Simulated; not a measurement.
# LuTl3 under changes of volume

One of the cells (24.942 Å³/atom); the others are scaled copies at fixed shape and fractional positions:

```
Tl Lu
1.0
     4.63800    0.00000    0.00000
     0.00000    4.63800    0.00000
     0.00000    0.00000    4.63800
Tl Lu
3 1
Direct
  0.50000 0.50000 0.00000
  0.50000 0.00000 0.50000
  0.00000 0.50000 0.50000
  0.00000 0.00000 0.00000
```

| Property | Result |
| --- | --- |
| Program | unnamed code |
| Functional | PBE |
| Potentials or basis | built-in PAW |
| Cutoff | 420 eV (not typed: the program's choice for these potentials) |
| k mesh | 6 × 6 × 6 |
| Occupations | fermi-dirac, width 0.05 eV |
| Spin | no spin polarisation |

| volume (Å³/atom) | energy over the lowest point (meV/atom) | pressure (GPa) |
| --- | --- | --- |
| 23.446 | 83.92 | 9.0 |
| 23.944 | 58.76 | 7.2 |
| 24.443 | ? | ? |
| 24.942 | 23.51 | 4.2 |
| 25.441 | 12.20 | 3.0 |
| 25.940 | 4.48 | 1.9 |
| 26.439 | 0.00 | 0.9 |

Q: What does the run at 24.443 Å³/atom give?

A: Energy over the lowest point 38.83 meV/atom; pressure 5.6 GPa.

Worked out: A Birch-Murnaghan fit of order 3 (a polynomial in V^(-2/3)) to the other rows has its minimum at 27.03 Å³/atom, just outside them, with B0 = V·E''(V) = 42 GPa and B' = 5.8. It gives 38.83 meV/atom at 24.443 Å³/atom, against the run's 38.83, and -dE/dV = 5.6 GPa, against 5.6.

Energies are extrapolated to zero smearing.

Timing: 7 timed runs behind this (PBE single point; inputs of 4 atoms) needed 2.6 to 3.7 s of wall time each (median 2.9 s), on 2 threads of Arm Neoverse V1. Launch command: `dft run input.yaml --threads 2 --pin off --max-ram 5120MiB --backend cpu --events-out ev --progress --plain --runs-dir out`. The hosts were shared, and the program was a development build.
